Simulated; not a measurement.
Input and command of a calculation (plane waves; scalar-relativistic PAW potentials unless the input names others):

```yaml
crystal:
  lattice:
    - [3.2184289034, 0.0, 0.0]
    - [-1.6092144517, 2.7872411906, 0.0]
    - [0.0, 0.0, 5.2430303759]
  atoms:
    - { symbol: Ga, position: [0.3370909547, 0.6666666667, 0.9991316853] }
    - { symbol: Ga, position: [0.6629090453, 0.3333333333, 0.4991316853] }
    - { symbol: "N", position: [0.3566366289, 0.6666666667, 0.3758683147] }
    - { symbol: "N", position: [0.6433633711, 0.3333333333, 0.8758683147] }
basis:
  ecutwfc: 420
kpoints:
  mp_grid: { grid: [12, 12, 6] }
hamiltonian:
  xc: pbe
  hubbard: { sites: [{ species: Ga, l: p, u_eff: -5.0 }] }
scf:
  occupations: { method: gaussian, width: 0.05 }
  max_iter: 80
output:
  forces: true
  eigenvalues: true
  stress: true
```

```bash
dft run input.yaml --threads 2 --pin off --max-ram 5120MiB --backend cpu --events-out ev --progress --plain --runs-dir out
```

Abridged log:
```
Ga: projections on atomic orbitals take those of the free atom [Ar] 3d10 4s2 4p1, of charge +0.00 (hamiltonian.pseudopotentials.projection_atoms); the dataset's partial waves leave at most 1.1e-6 of an orbital's norm unspanned inside its sphere
N: projections on atomic orbitals take those of the free atom [He] 2s2 2p3, of charge +0.00 (hamiltonian.pseudopotentials.projection_atoms); the dataset's partial waves leave at most 9.3e-9 of an orbital's norm unspanned inside its sphere
Pseudopotentials: kind: paw
Pseudopotential: Ga, paw, valence charge 13, recommended cutoff 420 eV (normal)
Pseudopotential: N, paw, valence charge 5, recommended cutoff 420 eV (normal)
Functional definition: PBE
Crystal: 4 atoms, lattice volume = 47.033 Å³
Basis set: ecut = 420 eV, 941 PW (Γ), exchange–correlation on 48×48×72 points (8 copies of the dense FFT grid, shifted against one another)
Bands: 22, of which v1, the nominal top of the filled ones, is band 18 counted from 1 (17 counted from 0)
Symmetry: 2 space group operations
Space group: P21 (ITA 4), of the structure as read, at distance tolerance 3.6e-5 Å
k-points: 296 of 864 (time reversal used)
Initial density: superposition of atomic densities (chi_scale 0.1, normalization cell, long waves of neutral atoms under a Hubbard term (reshape's long-wave potential 0.00 eV rms, cloud 1.93 Å wide))
Initial wavefunctions: pseudopotential atomic-orbital guess
Functional: x = pbe(κ = 0.804, μ = 0.21951497), c = pbe(β = 0.06672455)
SCF iter   1: F=—  HF=-8342.282674 eV  |F-HF|=—  |Δ(HF+E_count)|=         —  Δρ=8.22e-2  dr2=2.57e0  ethr=3.10e-3  ⟨swp⟩=4.4  Hψ=25096  notcnv=0
SCF iter   2: F=—  HF=-8341.520543 eV  |F-HF|=—  |Δ(HF+E_count)|=   7.62e-1  Δρ=3.79e-2  dr2=3.72e-1  ethr=3.10e-3  ⟨swp⟩=2.4  Hψ=13162  notcnv=0
SCF iter   3: F=—  HF=-8341.364506 eV  |F-HF|=—  |Δ(HF+E_count)|=   1.56e-1  Δρ=1.32e-2  dr2=8.75e-2  ethr=1.03e-3  ⟨swp⟩=2.0  Hψ=7696  notcnv=0
SCF iter   4: F=—  HF=-8341.349932 eV  |F-HF|=—  |Δ(HF+E_count)|=   1.46e-2  Δρ=3.22e-3  dr2=4.81e-3  ethr=2.43e-4  ⟨swp⟩=2.0  Hψ=9334  notcnv=0
SCF iter   5: F=—  HF=-8341.353342 eV  |F-HF|=—  |Δ(HF+E_count)|=   3.41e-3  Δρ=2.19e-3  dr2=1.15e-3  ethr=1.34e-5  ⟨swp⟩=2.0  Hψ=13023  notcnv=0
SCF iter   6: F=—  HF=-8341.352317 eV  |F-HF|=—  |Δ(HF+E_count)|=   1.02e-3  Δρ=4.26e-4  dr2=6.76e-5  ethr=3.18e-6  ⟨swp⟩=2.0  Hψ=11836  notcnv=0
SCF iter   7: F=—  HF=-8341.352426 eV  |F-HF|=—  |Δ(HF+E_count)|=   1.08e-4  Δρ=1.13e-4  dr2=4.35e-6  ethr=1.88e-7  ⟨swp⟩=2.5  Hψ=11801  notcnv=0
SCF iter   8: F=—  HF=-8341.352430 eV  |F-HF|=—  |Δ(HF+E_count)|=   4.17e-6  Δρ=1.85e-5  dr2=1.71e-7  ethr=1.21e-8  ⟨swp⟩=2.0  Hψ=10381  notcnv=0
SCF iter   9: F=-8341.352430 eV  HF=-8341.352430 eV  |F-HF|=6.41e-9  |Δ(HF+E_count)|=   2.16e-7  Δρ=4.31e-6  dr2=8.23e-9  ethr=2.78e-10  ⟨swp⟩=5.0  Hψ=29544  notcnv=0
SCF 1 converged in 9 iterations: F = -8341.352430 eV  dr2 = 8.23e-9
SCF converged after 9 iterations
Free energy (F): -8341.352430 eV
Harris-Foulkes:  -8341.352430 eV  (|F-HF|=6.41e-9)
Internal energy: -8341.352430 eV  (E = F + TS)
E sigma→0 (E₀):  -8341.352430 eV
Fermi energy:    9.875113 eV
--- Forces (eV/Å), atoms counted from 1 ---
  atom   1  Ga    -0.90419888     0.16049292     0.13234742
  atom   2  Ga     0.90419888    -0.16049292     0.13234742
  atom   3  N     -1.10612940     0.17237772    -0.13234620
  atom   4  N      1.10612940    -0.17237772    -0.13234620
--- Stress (GPa, compression-positive) ---
       -0.730583      -4.905261       0.000000
       -4.905261      -1.644941       0.000000
        0.000000       0.000000      -1.124957
  P = ⅓ Tr σ = -1.1668 GPa (-11.668 kbar)
Occupation matrices written to <dir>
```

Task: Find the fault.

Result: The fault is an enormous or negative U (hamiltonian.hubbard: not typed → {"sites": [{"species": "Ga", "l": "p", "u_eff": -5.0}]}, the first being the value of the sound run). Setting it back cures it. The run converged all the same, with an energy at zero smearing 1.4 eV/atom below the reference's (the Hamiltonian itself differs), pressure -1.17 GPa, largest force 1.127 eV/Å, gap on the mesh 1.80 eV, so convergence alone doesn't show that an input is right. A reference run from the same start on usual settings converged with pressure 0.81 GPa, largest force 1.126 eV/Å, gap on the mesh 1.63 eV.

Time: 16 s on 2 threads of Arm Neoverse V2, with other jobs on the host, peak memory 0.76 GiB.